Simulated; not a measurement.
**Al$_{2}$O$_{3}$ (Pnnm), a vibration from a frozen displacement**

All numbers below come from DFT LDA, scalar-relativistic, plane waves, PAW. Cutoff 420 eV, Γ-centred 6×4×8 k-points, Gaussian smearing of 0.05 eV. No spin polarisation. Energies are free energies at this smearing, counted from the undisturbed cell; pressure is positive in compression.

Zero of the scan (relaxed at this level; this form isn't the usual structure):

```
Al O
1.0
     4.59259    0.00000    0.00000
     0.00000    9.57312    0.00000
     0.00000    0.00000    2.97459
Al O
4 6
Direct
  0.41388 0.33100 0.50000
  0.58612 0.66900 0.50000
  0.91388 0.16900 0.00000
  0.08612 0.83100 0.00000
  0.73156 0.22269 0.50000
  0.00000 0.00000 0.00000
  0.76844 0.72269 0.00000
  0.23156 0.27731 0.00000
  0.26844 0.77731 0.50000
  0.50000 0.50000 0.50000
```

Every O atom is moved by x along the Cartesian unit vector (0.470, -0.288, -0.834); the cell and all other atoms stay fixed. The cell's volume is 130.78 Å³; the moved atoms weigh 95.994 u together and the others 107.926 u. Some rows repeat others by symmetry and weren't run.

| x (Å) | ΔE (meV/cell) | total force on the moved atoms along the move (eV/Å) | pressure (GPa) |
| --- | --- | --- | --- |
| -0.1000 | 366.85 | 7.4109 | 1.0306 |
| -0.0875 | 280.21 | 6.4540 | 0.7810 |
| -0.0750 | 205.45 | 5.5096 | 0.5652 |
| -0.0625 | 142.42 | 4.5755 | 0.3830 |
| -0.0500 | 91.02 | 3.6500 | 0.2341 |
| -0.0375 | 51.14 | 2.7316 | 0.1185 |
| -0.0250 | 22.71 | 1.8183 | 0.0359 |
| -0.0125 | 5.68 | 0.9083 | -0.0135 |
| 0.0000 | 0.00 | 0.0000 | -0.0300 |
| 0.0125 | 5.68 | -0.9083 | -0.0135 |
| 0.0250 | 22.71 | -1.8183 | 0.0359 |
| 0.0375 | 51.14 | -2.7316 | 0.1185 |
| 0.0500 | 91.02 | -3.6500 | 0.2341 |
| 0.0625 | 142.42 | -4.5755 | 0.3830 |
| 0.0750 | 205.45 | -5.5096 | 0.5652 |
| 0.0875 | 280.21 | -6.4540 | 0.7810 |
| 0.1000 | 366.85 | -7.4109 | 1.0306 |

What frequency belongs to this motion?

The force constant is k = −dF/dx = 72.663 eV/Å², from the parabola through x = -0.0125, 0 and 0.0125. In every cell the moved atoms swing against the rest, so the mass is μ = m₁m₂/(m₁ + m₂) = 50.805 u, and ν̃ = 521.5 cm⁻¹ × √(|k|/μ) = 624 cm⁻¹. The pattern needn't be a normal mode: ν̃² is then a weighted mean of the squared nonzero frequencies at the zone centre of this cell, taken without macroscopic field, so it lies between the lowest and the highest of them.

How far does the harmonic law reach?

At x = -0.100 Å, kx²/2 = 363.31 meV against the computed 366.85 meV (+1.0 %): the well is still close to harmonic there.

The pressure changes with x². What does that say about the frequency under compression?

With E = k(V)x²/2, k ∝ V^(−2γ) and x scaling with the cell as V^(1/3), P − P0 = −∂E/∂V = (2γ − 2/3) ΔE/V. At x = 0.0250 Å, V(P − P0) = 130.78 × 0.06597 / 160.2 eV = 53.85 meV and ΔE = 22.71 meV, so γ = 1/3 + V(P − P0)/(2ΔE) = 1.52. This is the Grüneisen parameter of the motion under uniform scaling of the cell: shrinking the cell evenly by 1 % in volume raises the frequency by about 1.52 %.

Timing: 9 of the runs behind this (LDA single point; inputs of 10 atoms) took 2 to 5.5 s of wall time each (median 5.4 s), on 2 threads of AMD EPYC 9R45 (Zen 5). Launch command: `dft run input.yaml --threads 2 --pin off --max-ram 5120MiB --backend cpu --events-out ev --progress --plain --runs-dir out`. The hosts were shared, and the program was a development build.
